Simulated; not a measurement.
# HfMg3 (Pmm2): notebook

Aim: see how the results for HfMg3 move with the level of theory and the settings. Levels: PBEsol, LDA. Tasks: single point.

All numbers are computed with an electronic-structure code; they aren't measurements. Logs are shortened: lines on timing, memory, paths and dates and some standing lists are left out, and cuts for length are marked.

**1. The crystal as given**

It takes space group Pmm2 (No. 25, orthorhombic). Conventional cell: a = 3.026 Å, b = 5.089 Å, c = 5.794 Å, α = 90.00°, β = 90.00°, γ = 90.00°. Hf (site symmetry mm2) is surrounded by 2 Hf at 3.03 Å and 10 Mg at 3.12 to 3.28 Å. Around Mg (site symmetry mm2) lie 10 Mg at 3.03 to 3.35 Å and 2 Hf at 3.12 Å. Around Mg (site symmetry mm2) lie 8 Mg at 3.03 to 3.35 Å and 4 Hf at 3.13 Å. Around Mg (site symmetry mm2) lie 8 Mg at 3.03 to 3.17 Å and 4 Hf at 3.26 to 3.28 Å.

The cell comes from a database or a generator and needn't be the stable form of this composition.

**2. Single point, PBEsol**

Contents of input.yaml:

```yaml
crystal:
  lattice:
    - [3.025734, 0.0, 0.0]
    - [0.0, 5.089323, 0.0]
    - [0.0, 0.0, 5.793508]
  atoms:
    - { symbol: Hf, position: [0.5, 0.0, 0.159882] }
    - { symbol: Mg, position: [0.5, 0.5, 0.849183] }
    - { symbol: Mg, position: [0.0, 0.5, 0.33285] }
    - { symbol: Mg, position: [0.0, 0.0, 0.658085] }
hamiltonian:
  xc: pbesol
  pseudopotentials: { kind: paw }
kpoints:
  mp_grid: { grid: [9, 5, 5] }
scf:
  occupations: { method: gaussian, width: 0.1 }
output:
  forces: true
  stress: true
  eigenvalues: true
```

Potentials or basis: built-in PAW.

Run with:

```
$ dft run input.yaml --threads 2 --pin off --max-ram 5632MiB --backend cpu --events-out ev --progress --plain --runs-dir out
```

What it wrote:

```text
Warning: RAYON_NUM_THREADS=2 ignored (pool sized by the plan → 2); use --threads N
Engine: dft, aarch64-unknown-linux-gnu
Pseudopotentials: kind: paw
Pseudopotential: Hf, paw, valence charge 26, recommended cutoff 420 eV (normal), Hf.paw
Pseudopotential: Mg, paw, valence charge 10, recommended cutoff 420 eV (normal), Mg.paw
Functional definition: PBEsol
  exchange = pbesol_x
  correlation = pbesol_c
Crystal: 4 atoms, lattice volume = 89.214 Å³
Basis set: ecut = 420 eV, 1713 PW (Γ), exchange–correlation on 48×72×80 points (8 copies of the dense FFT grid, shifted against one another)
Bands: 34, of which v1, the nominal top of the filled ones, is band 28 counted from 1 (27 counted from 0)
Symmetry: 4 space group operations
Space group: Pmm2 (ITA 25), of the structure as read, at distance tolerance 4.5e-5 Å
k-points: 45 of 225 (time reversal used)
Non-local potential: Hf, projectors of the file, l = 0: 3, l = 1: 2, l = 2: 2, l = 3: 3
Non-local potential: Mg, projectors of the file, l = 0: 3, l = 1: 2, l = 2: 1
PAW form: soft (Blöchl's): semilocal exchange-correlation on the pseudo side does not see the compensation charge
PAW frozen core: Hf, regenerated for the run's functional, and the local potential with it (the file was generated under x = pbe(κ = 0.804, μ = 0.2195149727645171), c = pbe(β = 0.06672455060314922))
PAW frozen core: Mg, regenerated for the run's functional, and the local potential with it (the file was generated under x = pbe(κ = 0.804, μ = 0.2195149727645171), c = pbe(β = 0.06672455060314922))
PAW one-centre angular grid: Hf, 590 points (default); XC on 64 Gauss nodes
PAW one-centre angular grid: Mg, 110 points (default); XC on 64 Gauss nodes
Initial density: superposition of atomic densities (neutral atoms: chi_scale 0, normalization atom), corrected by the library's trained network
Initial wavefunctions: pseudopotential atomic-orbital guess
Functional: x = pbesol(κ = 0.804, μ = 0.12345679012345678), c = pbesol(β = 0.046)
SCF iter   1: F=—  HF=-21333.455000 eV  |F-HF|=—  |Δ(HF+E_count)|=         —  Δρ=3.30e-3  dr2=1.00e-2  ethr=1.77e-3  ⟨swp⟩=5.8  Hψ=6365  notcnv=0
preconditioner: auto → Kerker (q_TF=auto, 2.525 Å⁻¹)  [metal: Δε(μ)=0.005 eV  Ē_g=10.328 eV  σ=0.100 eV  W_gap=0.03  n_scr=26 (ndim 8)  ℏωp=19.3 eV  f_vac=0.000  D(μ)=3.81/eV (n_scr^D=38)]
SCF iter   2: F=—  HF=-21333.451852 eV  |F-HF|=—  |Δ(HF+E_count)|=   3.15e-3  Δρ=1.72e-3  dr2=3.84e-3  ethr=1.79e-5  ⟨swp⟩=2.0  Hψ=2860  notcnv=0
SCF iter   3: F=—  HF=-21333.451018 eV  |F-HF|=—  |Δ(HF+E_count)|=   8.34e-4  Δρ=4.24e-4  dr2=4.08e-4  ethr=6.86e-6  ⟨swp⟩=2.2  Hψ=1828  notcnv=0
SCF iter   4: F=—  HF=-21333.450962 eV  |F-HF|=—  |Δ(HF+E_count)|=   5.55e-5  Δρ=1.66e-4  dr2=3.92e-5  ethr=7.29e-7  ⟨swp⟩=2.0  Hψ=2108  notcnv=0
SCF iter   5: F=—  HF=-21333.450922 eV  |F-HF|=—  |Δ(HF+E_count)|=   4.02e-5  Δρ=9.79e-5  dr2=1.20e-5  ethr=6.99e-8  ⟨swp⟩=2.0  Hψ=2624  notcnv=0
SCF iter   6: F=—  HF=-21333.450906 eV  |F-HF|=—  |Δ(HF+E_count)|=   1.65e-5  Δρ=2.46e-5  dr2=7.99e-7  ethr=2.15e-8  ⟨swp⟩=2.1  Hψ=2173  notcnv=0
SCF iter   7: F=-21333.450906 eV  HF=-21333.450906 eV  |F-HF|=5.68e-8  |Δ(HF+E_count)|=   1.73e-7  Δρ=8.15e-6  dr2=8.51e-8  ethr=1.79e-10  ⟨swp⟩=6.4  Hψ=7396  notcnv=0
SCF 1 converged in 7 iterations: F = -21333.450906 eV  dr2 = 8.51e-8
SCF converged after 7 iterations
Free energy (F): -21333.450906 eV
Harris-Foulkes:  -21333.450906 eV  (|F-HF|=5.68e-8)
Internal energy: -21333.431671 eV  (E = F + TS)
E sigma→0 (E₀):  -21333.441288 eV
Entropy (-TS):   -0.019235 eV (-4.809 meV/atom)
Fermi energy:    9.147560 eV
--- Per-component energies (eV) ---
  E_band       = -1198.395152
  E_kinetic    = 648.355004
  E_local      = -11509.675865  (includes V_loc(G=0)·N_el)
  E_nonlocal   = -950.304763
  E_hartree    = 4823.042312
  E_xc         = -381.574958
  E_vxc        = -374.668810  (∫ρ·V_xc dr)
  E_paw        = -7649.519600  (= ΣΔE_a)
  E_vpaw       = 1341.815182  (= ΣTr[D̂ρ^β])
  E_aug_tail   = -0.000007  (compensation charges beyond the density's cutoff)
  E_ewald      = -6315.181472
  E_core_change = 1.427678  (= ΣΔE_core)
  E_smearing   = -0.019235  (= −TS)
  E_closure    = -0.000000  (closes the sum)
  Σ components = -21333.450906   (vs F -21333.450906, Δ=0.00e0)
--- Forces (eV/Å), atoms counted from 1 ---
  atom   1  Hf     0.00000000     0.00000000    -0.05655856
  atom   2  Mg     0.00000000    -0.00000000     0.06988514
  atom   3  Mg     0.00000000     0.00000000     0.06959914
  atom   4  Mg     0.00000000    -0.00000000    -0.08288598
  max |Σ_I F_I| component: 3.97e-5 eV/Å
--- Stress (GPa, compression-positive) ---
       -1.873358       0.000000      -0.000000
        0.000000      -1.247513      -0.000000
       -0.000000      -0.000000      -0.827831
  P = ⅓ Tr σ = -1.3162 GPa (-13.162 kbar)
--- Band table (eV; the first three rows and the last of 45) ---
  k-point 0: bands = ["-66.3285", "-65.9177", "-65.8479", "-52.9773", "-33.2741", "-33.2711", "-33.2540", "-32.8798", "-32.8611", "-32.8225", "-32.8091", "-32.7824", "-32.7662", "-21.7302", "-21.6551", "-21.1776", "-2.9894", "-2.9892", "-2.9573", "-2.9499", "-2.9439", "-2.9319", "-2.8828", "2.1813", "6.0304", "7.0742", "7.2148", "8.0963", "8.8816", "9.4105", "12.4512", "12.8916", "13.0114", "13.0678"]
  k-point 1: bands = ["-66.3285", "-65.9177", "-65.8479", "-52.9773", "-33.2740", "-33.2711", "-33.2540", "-32.8798", "-32.8611", "-32.8224", "-32.8092", "-32.7824", "-32.7662", "-21.7302", "-21.6554", "-21.1776", "-2.9893", "-2.9893", "-2.9573", "-2.9499", "-2.9439", "-2.9319", "-2.8828", "2.3773", "5.1023", "7.1462", "7.9164", "8.0231", "9.1356", "9.6566", "11.8941", "12.3789", "13.0140", "13.0489"]
  k-point 2: bands = ["-66.3285", "-65.9177", "-65.8479", "-52.9773", "-33.2739", "-33.2711", "-33.2540", "-32.8798", "-32.8611", "-32.8223", "-32.8093", "-32.7824", "-32.7662", "-21.7302", "-21.6559", "-21.1776", "-2.9894", "-2.9893", "-2.9572", "-2.9499", "-2.9439", "-2.9320", "-2.8828", "2.9397", "3.9368", "7.3730", "7.7256", "8.6244", "9.4582", "9.6751", "12.0761", "12.2498", "13.0183", "13.0193"]
  k-point 44: bands = ["-66.3264", "-65.9156", "-65.8458", "-52.9427", "-33.3010", "-33.2712", "-33.2509", "-32.8912", "-32.8773", "-32.8193", "-32.8129", "-32.8066", "-32.7630", "-21.7869", "-21.6640", "-21.5874", "-2.9860", "-2.9853", "-2.9735", "-2.9571", "-2.9344", "-2.9193", "-2.8926", "6.6800", "7.0796", "7.8565", "8.0108", "8.8499", "9.2100", "9.6168", "10.0798", "10.8979", "12.3065", "12.8284"]
```

Wall time 4.7 s (2 threads of Arm Neoverse V2, shared host); peak memory 0.38 GiB.

Results:

| Item | Value |
| --- | --- |
| Free energy | -21333.4509 eV |
| Pressure | -1.3 GPa |
| Largest force | 0.083 eV/Å |
| Band gap on the k mesh | none (metal or under the smearing width) |

Forces in eV/Å, atoms in the order of the input:
```
Hf   0.000  0.000 -0.057
Mg   0.000  0.000  0.070
Mg   0.000  0.000  0.070
Mg   0.000  0.000 -0.083
```

Levels at points of the mesh, in eV from the Fermi level:
```csv
k point,band 26,band 27,band 28,band 29,band 30,band 31
"(0.00, 0.00, 0.00)",-2.07,-1.93,-1.05,-0.27,0.26,3.30
```

Caveat: the PAW data sets come from PBE, with cores solved anew for the run's functional, which leaves a small shift of forces and pressure. The run has no spin-orbit coupling, so splittings on Hf are missing.

**3. Single point, LDA**

input.yaml, as its differences from that of step 2:

```diff
@@ -11,3 +11,3 @@
 hamiltonian:
-  xc: pbesol
+  xc: lda
   pseudopotentials: { kind: paw }
@@ -16,3 +16,3 @@
 scf:
-  occupations: { method: gaussian, width: 0.1 }
+  occupations: { method: gaussian, width: 0.02 }
 output:
@@ -21 +21,5 @@
   eigenvalues: true
+  write_density: true
+  write_potential: true
+  elf: true
+  volumetric_format: npy
```

Potentials or basis: built-in PAW.

Run with:

```
$ dft run input.yaml --threads 2 --pin off --max-ram 5632MiB --backend cpu --events-out ev --progress --plain --runs-dir out
```

What it wrote:

```text
Warning: RAYON_NUM_THREADS=2 ignored (pool sized by the plan → 2); use --threads N
[... 4 set-up lines as earlier in the session ...]
Functional definition: SPW92
  exchange = slater_x
  correlation = pw_c
Crystal: 4 atoms, lattice volume = 89.214 Å³
Basis set: ecut = 420 eV, 1713 PW (Γ)
Bands: 34, of which v1, the nominal top of the filled ones, is band 28 counted from 1 (27 counted from 0)
[... 2 set-up lines as earlier in the session ...]
k-points: 45 of 225 (time reversal used)
[... 9 set-up lines as earlier in the session ...]
Functional: x = slater, c = lda
SCF iter   1: F=—  HF=-21180.919373 eV  |F-HF|=—  |Δ(HF+E_count)|=         —  Δρ=7.06e-3  dr2=4.61e-2  ethr=1.77e-3  ⟨swp⟩=5.8  Hψ=5695  notcnv=0
preconditioner: auto → Kerker (q_TF=auto, 2.525 Å⁻¹)  [metal: Δε(μ)=0.014 eV  Ē_g=10.401 eV  σ=0.020 eV  W_gap=0.39  n_scr=26 (ndim 8)  ℏωp=19.3 eV  f_vac=0.000  D(μ)=4.00/eV (n_scr^D=38)]
SCF iter   2: F=—  HF=-21180.901044 eV  |F-HF|=—  |Δ(HF+E_count)|=   1.83e-2  Δρ=3.05e-3  dr2=8.84e-3  ethr=8.24e-5  ⟨swp⟩=2.2  Hψ=3175  notcnv=0  defer=66
SCF iter   3: F=—  HF=-21180.899265 eV  |F-HF|=—  |Δ(HF+E_count)|=   1.78e-3  Δρ=1.07e-3  dr2=1.60e-3  ethr=1.58e-5  ⟨swp⟩=2.9  Hψ=2892  notcnv=0  defer=66
SCF iter   4: F=—  HF=-21180.898915 eV  |F-HF|=—  |Δ(HF+E_count)|=   3.50e-4  Δρ=5.69e-4  dr2=4.50e-4  ethr=2.85e-6  ⟨swp⟩=2.0  Hψ=2592  notcnv=0  defer=66
SCF iter   5: F=—  HF=-21180.898859 eV  |F-HF|=—  |Δ(HF+E_count)|=   5.56e-5  Δρ=1.49e-4  dr2=4.18e-5  ethr=8.03e-7  ⟨swp⟩=2.0  Hψ=2009  notcnv=0  defer=66
SCF iter   6: F=—  HF=-21180.898850 eV  |F-HF|=—  |Δ(HF+E_count)|=   9.04e-6  Δρ=2.58e-5  dr2=9.40e-7  ethr=7.46e-8  ⟨swp⟩=2.0  Hψ=1984  notcnv=0  defer=66
SCF iter   7: F=-21180.898850 eV  HF=-21180.898850 eV  |F-HF|=5.89e-8  |Δ(HF+E_count)|=   4.37e-7  Δρ=8.62e-6  dr2=9.80e-8  ethr=1.79e-10  ⟨swp⟩=11.6  Hψ=11452  notcnv=0
SCF 1 converged in 7 iterations: F = -21180.898850 eV  dr2 = 9.80e-8
SCF converged after 7 iterations
Free energy (F): -21180.898850 eV
Harris-Foulkes:  -21180.898850 eV  (|F-HF|=5.89e-8)
Internal energy: -21180.897905 eV  (E = F + TS)
E sigma→0 (E₀):  -21180.898377 eV
Entropy (-TS):   -0.000945 eV (-0.236 meV/atom)
Fermi energy:    9.001660 eV
--- Per-component energies (eV) ---
  E_band       = -1208.905302
  E_kinetic    = 649.801458
  E_local      = -11519.708992  (includes V_loc(G=0)·N_el)
  E_nonlocal   = -943.767874
  E_hartree    = 4824.996046
  E_xc         = -381.567355
  E_vxc        = -375.786154  (∫ρ·V_xc dr)
  E_paw        = -7498.378397  (= ΣΔE_a)
  E_vpaw       = 1330.572367  (= ΣTr[D̂ρ^β])
  E_aug_tail   = 0.000001  (compensation charges beyond the density's cutoff)
  E_ewald      = -6315.181472
  E_core_change = 2.908681  (= ΣΔE_core)
  E_smearing   = -0.000945  (= −TS)
  E_closure    = -0.000000  (closes the sum)
  Σ components = -21180.898850   (vs F -21180.898850, Δ=0.00e0)
--- Forces (eV/Å), atoms counted from 1 ---
  atom   1  Hf     0.00000000     0.00000000    -0.05221640
  atom   2  Mg     0.00000000     0.00000000     0.11848460
  atom   3  Mg     0.00000000     0.00000000     0.01311567
  atom   4  Mg     0.00000000    -0.00000000    -0.07929913
  max |Σ_I F_I| component: 8.47e-5 eV/Å
--- Stress (GPa, compression-positive) ---
       -4.723815       0.000000      -0.000000
        0.000000      -3.389878      -0.000000
       -0.000000      -0.000000      -2.285806
  P = ⅓ Tr σ = -3.4665 GPa (-34.665 kbar)
--- Band table (eV; the first three rows and the last of 45) ---
  k-point 0: bands = ["-66.1833", "-65.7965", "-65.7190", "-53.1059", "-33.6135", "-33.6104", "-33.5937", "-33.2434", "-33.2245", "-33.1853", "-33.1646", "-33.1381", "-33.1219", "-21.8628", "-21.7856", "-21.2995", "-3.1687", "-3.1684", "-3.1333", "-3.1282", "-3.1226", "-3.1068", "-3.0569", "2.0410", "5.8774", "6.9309", "7.0754", "7.9824", "8.7238", "9.2421", "12.3305", "12.7099", "12.8170", "12.8686"]
  k-point 1: bands = ["-66.1833", "-65.7965", "-65.7190", "-53.1059", "-33.6134", "-33.6104", "-33.5937", "-33.2434", "-33.2245", "-33.1853", "-33.1647", "-33.1381", "-33.1219", "-21.8628", "-21.7859", "-21.2995", "-3.1688", "-3.1683", "-3.1333", "-3.1282", "-3.1226", "-3.1068", "-3.0569", "2.2373", "4.9585", "6.9914", "7.7871", "7.8818", "9.0022", "9.4956", "11.6782", "12.2380", "12.8196", "12.8499"]
  k-point 2: bands = ["-66.1833", "-65.7965", "-65.7190", "-53.1059", "-33.6133", "-33.6104", "-33.5937", "-33.2434", "-33.2245", "-33.1852", "-33.1648", "-33.1382", "-33.1219", "-21.8628", "-21.7863", "-21.2996", "-3.1688", "-3.1683", "-3.1333", "-3.1282", "-3.1226", "-3.1069", "-3.0569", "2.8015", "3.7931", "7.2263", "7.5874", "8.4716", "9.3524", "9.4903", "11.8947", "12.0730", "12.8204", "12.8238"]
  k-point 44: bands = ["-66.1812", "-65.7944", "-65.7169", "-53.0712", "-33.6404", "-33.6105", "-33.5907", "-33.2546", "-33.2409", "-33.1823", "-33.1687", "-33.1620", "-33.1187", "-21.9102", "-21.7965", "-21.7176", "-3.1655", "-3.1647", "-3.1505", "-3.1357", "-3.1094", "-3.0952", "-3.0676", "6.5353", "6.9282", "7.7085", "7.8539", "8.7095", "9.0680", "9.4728", "9.9464", "10.7152", "12.1119", "12.6184"]
```

Run time: 6.3 s. Hardware: 2 threads of Arm Neoverse V2, shared host; peak memory 0.38 GiB.

Results:

```yaml
Free_energy: -21180.8988 eV
Pressure: -3.5 GPa
Largest_force: 0.118 eV/Å
Band_gap_on_the_k_mesh: none (metal or under the smearing width)
```

Forces on the atoms (eV/Å):
```
Hf   0.000  0.000 -0.052
Mg   0.000  0.000  0.118
Mg   0.000  0.000  0.013
Mg   0.000  0.000 -0.079
```

Levels at points of the mesh, in eV from the Fermi level:
```
           k point  band 24  band 25  band 26  band 27  band 28  band 29  band 30  band 31  band 32  band 33
(0.00, 0.00, 0.00)    -6.96    -3.12    -2.07    -1.93    -1.02    -0.28     0.24     3.33     3.71     3.82
```

Caveat: the PAW data sets come from PBE, with cores solved anew for the run's functional, which leaves a small shift of forces and pressure. Spin-orbit coupling is left out, which matters for the levels of Hf.
